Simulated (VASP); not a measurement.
Runs of VASP 6.6.1 on BaSn3. It takes space group P6_3/mmc (No. 194, hexagonal). Conventional cell: a = 7.228 Å, b = 7.228 Å, c = 5.469 Å, α = 90.00°, β = 90.00°, γ = 120.00°. Ba (site symmetry -6m2) is surrounded by 12 Sn at 3.63 to 3.65 Å. Around Sn (site symmetry mm2) lie 6 Sn at 3.05 to 3.25 Å. 

```tsv
task	level	potentials or basis	spin	cell	cutoff (eV)	k mesh for the DOS	occupations for the DOS	gap on the mesh (eV)	pressure (GPa)	relaxed volume (Å³/atom)	largest force (eV/Å)
relaxation of cell and atoms	PBEsol	VASP PAW PBE potentials, release 64 (Ba_sv, Sn_d)	off	relaxed	600	-	-	none	0.0	30.68	0.01
band structure	PBE	VASP PAW PBE potentials, release 64 (Ba_sv, Sn_d)	SOC, no magnetisation	P6_3/mmc, 30.69 Å³/atom	520	-	-	-	2.5	-	0.13
relaxation of cell and atoms	PBE	VASP PAW PBE potentials, release 64 (Ba_sv, Sn_d)	off	relaxed	600	-	-	none	0.0	32.66	-
band structure	PBE	VASP PAW PBE potentials, release 64 (Ba_sv, Sn_d)	off	P6_3/mmc, 30.69 Å³/atom	520	-	-	-	2.5	-	0.13
band structure	LDA	VASP PAW LDA potentials, release 64 (Ba_sv, Sn_d)	off	P6_3/mmc, 30.69 Å³/atom	520	-	-	-	-1.4	-	(a)
```

Alike in all rows: k mesh 6 × 6 × 7; smearing methfessel-paxton 0.1 eV.

Estimate the missing entries.

(a) 0.08.

Caveats: spin-orbit coupling is left out, which moves the levels of the heavy elements (some runs); the PAW data sets were made with another functional, which shifts forces and pressure a little (some runs).

A k mesh can miss the band edges, and rows without SOC leave out spin-orbit coupling on Ba, Sn.

A gap of «none» marks a metal or a gap under the smearing width.

Wall time of the runs with 8 atoms in the input: PBE cell relaxation, 5.5 min on 2 MPI ranks; PBE band structure, 11 min on 4 MPI ranks; LDA band structure, 13 min on 4 MPI ranks; PBEsol cell relaxation, 23 min on 2 MPI ranks; PBE band structure with spin-orbit coupling, 75 min on 4 MPI ranks. They ran on various AMD EPYC and Intel Xeon processors. Launch command of the longest: `mpirun -np 4 vasp_ncl > vasp.out`. Each time covers all that its run computed. The hosts were shared with other jobs.
